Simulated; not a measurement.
## MnV: reading a single point

```
Mn V
1.0
     2.88410    0.00000    0.00000
     0.00000    2.88410    0.00000
     0.00000    0.00000    2.88410
Mn V
1 1
Direct
  0.00000 0.00000 0.00000
  0.50000 0.50000 0.50000
```

Level: PBE, no spin polarisation; 420 eV; 9×9×9 Γ-centred mesh; fermi-dirac occupations (width 0.026 eV); the program, fixed geometry.

Problem. Is there a gap?

Solution. It is a metal, with about 0.61 states/eV a cell as the mean within 0.25 eV of the Fermi level, mostly Mn d (49 %) and V d (34 %).

Problem. How is the charge shared?

Solution. Bader charges in e: Mn -0.70, V +0.70. In the mean V gives up most and Mn takes most, against the order of Pauling's electronegativities.

Problem. What is the formation energy?

Solution. -0.28 eV an atom against the elements' usual phases (free molecules for gases, crystals otherwise, with no correction for O₂ or N₂), so it is bound against them; other compounds may still compete. Relaxing would lower it.

Problem. What does the stress say?

Solution. The pressure is -3.2 GPa (compression positive), so with the atoms held at these fractions the cell would first shrink.

Problem. What do density and ELF say about some of the short contacts?

Solution. Mn–V at 2.50 Å: least valence density 0.35 e/Å³ and ELF 0.24 there. Mn–Mn at 2.88 Å: least valence density 0.28 e/Å³ and ELF 0.47 there. V–V at 2.88 Å: least valence density 0.25 e/Å³ and ELF 0.34 there. These are pseudo-fields; inside the PAW spheres they differ from the all-electron ones.

Origin: a database entry at a rescaled volume. Caveats: no spin polarisation, so a magnetic state may lie lower.

Run time: the run behind this (2 atoms in its input) took 15 s (wall time) on one thread (processor not recorded). The program was a development build.
